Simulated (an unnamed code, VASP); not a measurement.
# CdO (Monteponite): VASP beside the unnamed code

```xyz
2
Lattice="0.0000 2.3495 2.3495 2.3495 0.0000 2.3495 2.3495 2.3495 0.0000" Properties=species:S:1:pos:R:3 pbc="T T T"
Cd    0.0000    0.0000    0.0000
O     2.3495    2.3495    2.3495
```

Alike in both runs: task relaxation of cell and atoms; functional PBEsol; dispersion D3(BJ); k mesh 10 × 10 × 10; occupations fermi-dirac, width 0.05 eV; no spin polarisation.

```csv
,VASP,unnamed code
version,VASP 6.6.1,unnamed code
potentials or method,"VASP PAW PBE potentials, release 64 (Cd, O)",unnamed-code PAW
plane-wave cutoff (eV),600,420
valence electrons in the cell,18,26
```

VASP gave:

```
relaxed volume (Å³/atom)                                     : 12.73
relaxed cell length with the largest relative difference (Å) : 3.302
energy change over the relaxation (meV/atom)                 : -2
```

**Question.** What did the unnamed code give for the same quantities?

**Answer.** Relaxed volume (Å³/atom): 12.61; relaxed cell length with the largest relative difference (Å): 3.292; energy change over the relaxation (meV/atom): -5.

The two sets of potentials don't hold the same shells in valence.

Caveats: the PAW data sets were made with another functional, which shifts forces and pressure a little (VASP); pairwise dispersion overbinds metals, which lowers pressure and volume (VASP); the plane-wave basis is chosen anew once the cell has moved, so the energies of steps on either side of that aren't comparable (unnamed code); the pressure holds a Pulay correction of +0.5 GPa for the finite cutoff (unnamed code); the PAW data sets come from PBE, with cores solved anew for the run's functional, which leaves a small shift of forces and pressure (unnamed code).

Run times:

|  | VASP | unnamed code |
| --- | --- | --- |
| wall time | not given | 4.7 s |
| run on | 1 core | 2 threads |
| processor | Intel Xeon 6975P-C (Granite Rapids) | Arm Neoverse V1 |
| launch command | `mpirun -np 1 vasp_std > vasp.out` | `dft run input.yaml --threads 2 --pin off --max-ram 5632MiB --backend cpu --events-out ev --progress --plain --runs-dir out` |

Each run was timed once on a shared host, so it is rough. The unnamed code's time covers its whole relaxation, of 7 steps. The unnamed code was a development build. These times show the scale of the cost.
